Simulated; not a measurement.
# NaTiS2: stress in a strained cell, part 2 of 2

Aim: deform NaTiS2 (zz strain of +2 %) and compute stress, forces and field gradients with LAPW, PAW and all-electron datasets made for the crystal.

DFT LDA; a database cell (COD). «Crystal datasets» are all-electron PAW datasets made for this crystal. The steps go on from the part before.

## 5. Datasets made for this crystal

File input.yaml:

```yaml
crystal:
  lattice:
    - [1.7344995398, 1.0014137762, 6.9972]
    - [-1.7344995398, 1.0014137762, 6.9972]
    - [0.0, -2.0028275524, 6.9972]
  atoms:
    - { symbol: Na, position: [0.5, 0.5, 0.5] }
    - { symbol: Ti, position: [0.0, 0.0, 0.0] }
    - { symbol: S, position: [0.274, 0.274, 0.274] }
    - { symbol: S, position: [0.726, 0.726, 0.726] }
kpoints:
  mp_grid: { grid: [11, 11, 11] }
scf:
  occupations: { method: fermi_dirac, width: 0.08 }
hamiltonian:
  xc: lda
  pseudopotentials: { kind: all_electron, datasets: crystal }
output:
  forces: true
  stress: true
  eigenvalues: true
  efg: { contact_densities: true }
```

On the command line:

```console
dft run input.yaml --threads 1 --pin off --max-ram 4096MiB --backend cpu --events-out ev --progress --plain --runs-dir out
```

The log of the run:

```text
basis.fft_grid_basis auto: the FFT boxes are laid along the combinations [[1, 0, -1], [0, 1, -1], [0, 0, 1]] of the cell's own vectors, 3.469, 3.469 and 7.278 Å long. The dense box has 20×20×40 points. Along the cell's own vectors, as sized, it would have 40×40×40, 4.00 times as many. Of the 12 symmetry operations that the crystal satisfies within crystal.symmetry.tolerance (time reversal apart; of a slab, those that keep its plane) the dense box along the cell's own vectors carries 12, and the one as laid loses 8 of those. basis.fft_grid_basis: typed keeps the cell's own vectors: state it where this run's energies or levels are differenced outside the engine with another run's, or held beside a run that keeps those vectors.
hamiltonian.pseudopotentials.datasets: crystal makes datasets for this crystal and solves the spheres of its atoms anew in each pass: cutoff 280.0 eV, the density's 1120.0 eV; for an error of 0.50 meV an atom under PBE, 2.0 meV for the cell; an energy difference from a run of another recipe may be off by several times the error for the cell, under r2SCAN by more, where some 0.1 meV an atom stays at smaller errors; Na in spheres of 1.376 Å, 9 of its electrons in bands; S in spheres of 1.080 Å, 6 of its electrons in bands; Ti in spheres of 1.270 Å, 12 of its electrons in bands
Engine: dft
Pseudopotentials: kind: all_electron
Pseudopotential: Na, paw, valence charge 9, recommended cutoff 280 eV (normal), Koelling and Harmon's equation, gaussian nucleus
Pseudopotential: Ti, paw, valence charge 12, recommended cutoff 280 eV (normal), Koelling and Harmon's equation, gaussian nucleus
Pseudopotential: S, paw, valence charge 6, recommended cutoff 280 eV (normal), Koelling and Harmon's equation, gaussian nucleus
Functional definition: SPW92
  exchange = slater_x
  correlation = pw_c
Crystal: 4 atoms, lattice volume = 72.923 Å³
Basis set: ecut = 280 eV, 769 PW (Γ), FFT grids on a1−a3, a2−a3, a3
Bands: 21, of which v1, the nominal top of the filled ones, is band 17 counted from 1 (16 counted from 0)
Symmetry: 12 space group operations
Space group: R-3m (ITA 166), of the structure as read, at distance tolerance 4.2e-5 Å
k-points: 146 of 1331
Non-local potential: Na, projectors of the file, l = 0: 2, l = 1: 2
Non-local potential: Ti, projectors of the file, l = 0: 2, l = 1: 2, l = 2: 2
Non-local potential: S, projectors of the file, l = 0: 1, l = 1: 1, l = 2: 2
PAW form: soft (Blöchl's): semilocal exchange-correlation on the pseudo side does not see the compensation charge
PAW one-centre angular grid: Na, 110 points (default); XC on its mesh's 2019 points in the sphere
PAW one-centre angular grid: Ti, 590 points (default); XC on its mesh's 1925 points in the sphere
PAW one-centre angular grid: S, 110 points (default); XC on its mesh's 1909 points in the sphere
Initial density: superposition of atomic densities (neutral atoms: chi_scale 0, normalization atom)
Initial wavefunctions: pseudopotential atomic-orbital guess
Functional: x = slater, c = lda
iter 1 solved again at ethr=1.07e-2 eV; its pass at ethr=1.00e-1 eV (dr2=3.52e0 eV) is discarded
SCF iter   1: F=—  HF=-49251.204174 eV  |F-HF|=—  |Δ(HF+E_count)|=         —  Δρ=4.61e-2  dr2=3.51e0  ethr=1.07e-2  ⟨swp⟩=2.2  Hψ=15703  notcnv=0
preconditioner: auto → Kerker (q_TF=auto, 2.391 Å⁻¹)  [metal: Δε(μ)=0.021 eV  Ē_g=8.371 eV  σ=0.080 eV  W_gap=0.06  n_scr=16 (ndim 8)  ℏωp=17.9 eV  f_vac=0.000  D(μ)=2.84/eV (n_scr^D=28)]
SCF iter   2: F=—  HF=-49250.613517 eV  |F-HF|=—  |Δ(HF+E_count)|=   5.91e-1  Δρ=2.28e-2  dr2=1.86e0  ethr=1.06e-2  ⟨swp⟩=2.6  Hψ=6253  notcnv=0  defer=1
SCF iter   3: F=—  HF=-49250.322319 eV  |F-HF|=—  |Δ(HF+E_count)|=   2.91e-1  Δρ=1.22e-2  dr2=6.60e-1  ethr=5.65e-3  ⟨swp⟩=3.7  Hψ=6492  notcnv=0  defer=29
SCF iter   4: F=—  HF=-49250.188674 eV  |F-HF|=—  |Δ(HF+E_count)|=   1.34e-1  Δρ=8.66e-3  dr2=2.95e-1  ethr=2.00e-3  ⟨swp⟩=3.4  Hψ=8459  notcnv=0  defer=2
SCF iter   5: F=—  HF=-49250.135789 eV  |F-HF|=—  |Δ(HF+E_count)|=   5.29e-2  Δρ=8.21e-3  dr2=6.61e-2  ethr=8.94e-4  ⟨swp⟩=4.7  Hψ=7828  notcnv=0  defer=4
SCF iter   6: F=—  HF=-49250.125972 eV  |F-HF|=—  |Δ(HF+E_count)|=   9.82e-3  Δρ=2.41e-3  dr2=7.80e-3  ethr=2.00e-4  ⟨swp⟩=3.1  Hψ=6464  notcnv=0  defer=7
SCF iter   7: F=—  HF=-49250.126081 eV  |F-HF|=—  |Δ(HF+E_count)|=   1.08e-4  Δρ=1.88e-3  dr2=3.98e-3  ethr=2.37e-5  ⟨swp⟩=4.0  Hψ=8262  notcnv=0
iter 8 solved again at ethr=1.21e-6 eV; its pass at ethr=1.21e-5 eV (dr2=3.98e-4 eV) is discarded
SCF iter   8: F=—  HF=-49250.125705 eV  |F-HF|=—  |Δ(HF+E_count)|=   3.76e-4  Δρ=5.66e-4  dr2=3.58e-4  ethr=1.21e-6  ⟨swp⟩=3.7  Hψ=12921  notcnv=0
eigensolver tolerance schedule: the retry pair's looser diagonalisation over-reported the residual by 0.11 of it (diagonalisation noise at 0.12 of the residual, at the tolerance the schedule requests for it); recorded, not acted on — ethr = c·dr2/N_el stays at c = 1.0e-1
SCF iter   9: F=—  HF=-49250.125650 eV  |F-HF|=—  |Δ(HF+E_count)|=   5.46e-5  Δρ=2.22e-4  dr2=5.62e-5  ethr=1.09e-6  ⟨swp⟩=2.9  Hψ=5789  notcnv=0
SCF iter  10: F=—  HF=-49250.125646 eV  |F-HF|=—  |Δ(HF+E_count)|=   3.81e-6  Δρ=7.80e-5  dr2=8.10e-6  ethr=1.70e-7  ⟨swp⟩=4.0  Hψ=6766  notcnv=0
SCF iter  11: F=—  HF=-49250.125645 eV  |F-HF|=—  |Δ(HF+E_count)|=   9.29e-7  Δρ=1.81e-5  dr2=3.57e-7  ethr=2.45e-8  ⟨swp⟩=4.0  Hψ=6183  notcnv=0
SCF iter  12: F=-49250.125645 eV  HF=-49250.125645 eV  |F-HF|=2.10e-8  |Δ(HF+E_count)|=   2.89e-9  Δρ=6.54e-6  dr2=4.34e-8  ethr=1.08e-9  ⟨swp⟩=4.0  Hψ=7142  notcnv=0
SCF 1 converged in 12 iterations: F = -49250.125635 eV  dr2 = 4.34e-8
  Residual-converged pass: ⟨swp⟩=4.3  Hψ=9393  notcnv=0  max |occ|·‖R‖ = 6.6e-6 eV (tolerance 6.7e-6 eV)  dr2=4.31e-8  dr2_onsite=1.11e-8  max |Δocc| = 1.0e-8
SCF converged after 12 iterations
Free energy (F): -49250.125635 eV
Harris-Foulkes:  -49250.125635 eV  (|F-HF|=2.10e-8)
Internal energy: -49250.067042 eV  (E = F + TS)
E sigma→0 (E₀):  -49250.096338 eV
Entropy (-TS):   -0.058593 eV (-14.648 meV/atom)
Past the cutoff: the bands carry plane waves up to 1.75 times it, of which those up to 1.5 times it add -0.000305 eV an atom, each by itself; the spheres take 0.000182 eV an atom off the energy for waves past 1.75 times it
By the cutoff:   a pressure is off by up to 0.006 GPa (1.2 times the spheres' own share and the shells' term, over an atom's volume, and 0.004 GPa: a bound that held against runs at twice the plane waves)
Past the cutoffs: a stress includes 0.0002 GPa for waves and charges beyond them, in addition to the slope of what the spheres take
In the spheres:  the bands' charges fall short by 9.9e-7 e at most (sound up to 1e-3)
Fermi energy:    9.052385 eV
--- Per-component energies (eV) ---
  The terms above E_closure are by the made datasets' own strengths, without shells solved beside the bands.
--- Forces (eV/Å), atoms counted from 1 ---
  atom   1  Na    -0.00000000     0.00000000     0.00000000
  atom   2  Ti    -0.00000000     0.00000000     0.00000000
  atom   3  S     -0.00000000    -0.00000000    -2.51051772
  atom   4  S      0.00000000     0.00000000     2.51051772
  max |Σ_I F_I| component: 4.44e-16 eV/Å
--- Stress (GPa, compression-positive) ---
        3.828144       0.000000       0.000000
        0.000000       3.828144      -0.000000
        0.000000      -0.000000       4.055694
  P = ⅓ Tr σ = 3.9040 GPa (39.040 kbar)
--- PAW observables at the nuclei: V_zz in 10²¹ V/m², potentials from the cell's mean, atoms counted from 1 ---
  atom   1  Na V_zz =    -0.740978   η = 0.0000   by run symmetry: allowed
            electrostatic potential = -976.255271 V   contact ρ = 5839.799237 e/Å³
  atom   2  Ti V_zz =    -1.894925   η = 0.0000   by run symmetry: allowed
            electrostatic potential = -2522.769109 V   contact ρ = 56465.844572 e/Å³
  atom   3  S  V_zz =    +0.686941   η = 0.0000   by run symmetry: allowed
            electrostatic potential = -1630.681269 V   contact ρ = 19619.855771 e/Å³
  atom   4  S  V_zz =    +0.686941   η = 0.0000   by run symmetry: allowed
            electrostatic potential = -1630.681269 V   contact ρ = 19619.855771 e/Å³
--- Band table (eV; the first three rows and the last of 146) ---
  k-point 0: bands = ["-47.9840", "-43.5520", "-24.6078", "-24.6078", "-24.5190", "-16.0420", "-16.0420", "-16.0246", "-5.8543", "-4.1337", "2.6026", "4.7355", "4.7355", "6.5498", "7.7784", "7.7784", "8.9407", "8.9407", "8.9605", "11.1843"]
  k-point 1: bands = ["-47.9830", "-43.5517", "-24.6193", "-24.6103", "-24.5168", "-16.0469", "-16.0432", "-16.0237", "-5.7541", "-4.1209", "2.7215", "4.4502", "4.7827", "6.8023", "7.0771", "7.4368", "9.0128", "9.1556", "9.2787", "11.3734"]
  k-point 2: bands = ["-47.9805", "-43.5508", "-24.6499", "-24.6171", "-24.5108", "-16.0599", "-16.0462", "-16.0213", "-5.4706", "-4.0876", "3.0551", "3.9571", "4.9057", "5.8327", "6.8986", "7.0879", "8.9809", "9.5071", "9.7576", "11.1251"]
  k-point 145: bands = ["-47.9830", "-43.5517", "-24.6193", "-24.6103", "-24.5168", "-16.0469", "-16.0432", "-16.0239", "-5.7135", "-4.2009", "3.2430", "4.2789", "4.7878", "5.7710", "7.0673", "7.4197", "9.0653", "9.2753", "10.1653", "11.2685"]
```

Run time: 60 s. Hardware: 1 thread of Arm Neoverse V1, shared host; peak memory 1 GiB.

Read from it: pressure 3.90 GPa; no gap; largest force 2.511 eV/Å; Vzz Na1 -0.74 (η = 0.00), Ti2 -1.89 (η = 0.00), S3 0.69 (η = 0.00) (10²¹ V/m²).

## 6. Stress and forces compared

Stress (GPa, compression positive):

```tsv
method	xx	yy	zz	yz	xz	xy
LAPW	3.83	3.83	4.06	0.00	0.00	0.00
PAW	3.80	3.80	4.03	0.00	0.00	0.00
crystal datasets	3.83	3.83	4.06	0.00	0.00	0.00
```

Forces (eV/Å):

```tsv
atom	LAPW x	LAPW y	LAPW z	PAW x	PAW y	PAW z	crystal datasets x	crystal datasets y	crystal datasets z
Na1	0.000	0.000	0.000	0.000	0.000	0.000	0.000	0.000	0.000
Ti2	0.000	0.000	0.000	0.000	0.000	0.000	0.000	0.000	0.000
S3	0.000	0.000	-2.510	0.000	0.000	-2.506	0.000	0.000	-2.511
S4	0.000	0.000	2.510	0.000	0.000	2.506	0.000	0.000	2.511
```

```
          method  pressure (GPa)  largest force (eV/Å)  Vzz Na1 (10²¹ V/m²)  Vzz Ti2 (10²¹ V/m²)  Vzz S3 (10²¹ V/m²)  SCF cycles, all passes
            LAPW            3.91                 2.510                    –                    –                   –                      11
             PAW            3.88                 2.506                -0.73                -1.79                0.69                       7
crystal datasets            3.90                 2.511                -0.74                -1.89                0.69                      12
```

## 7. Outcome

The summary covers parts 1 to 2.

| quantity | value |
| --- | --- |
| pressure | LAPW 3.91, PAW 3.88, crystal datasets 3.90 GPa |
| largest shear or deviatoric stress (LAPW) | 0.15 GPa |

In words: The largest part of the stress beyond the pressure is 0.15 GPa in size, in the zz component; the atoms are carried along and not relaxed. No run of the undeformed cell stands beside it, so the pressure holds what the given cell had before the change. PAW: stress within 0.03 GPa of LAPW, forces within 4 meV/Å. Crystal datasets: stress within 0.01 GPa of LAPW, forces within 1 meV/Å.
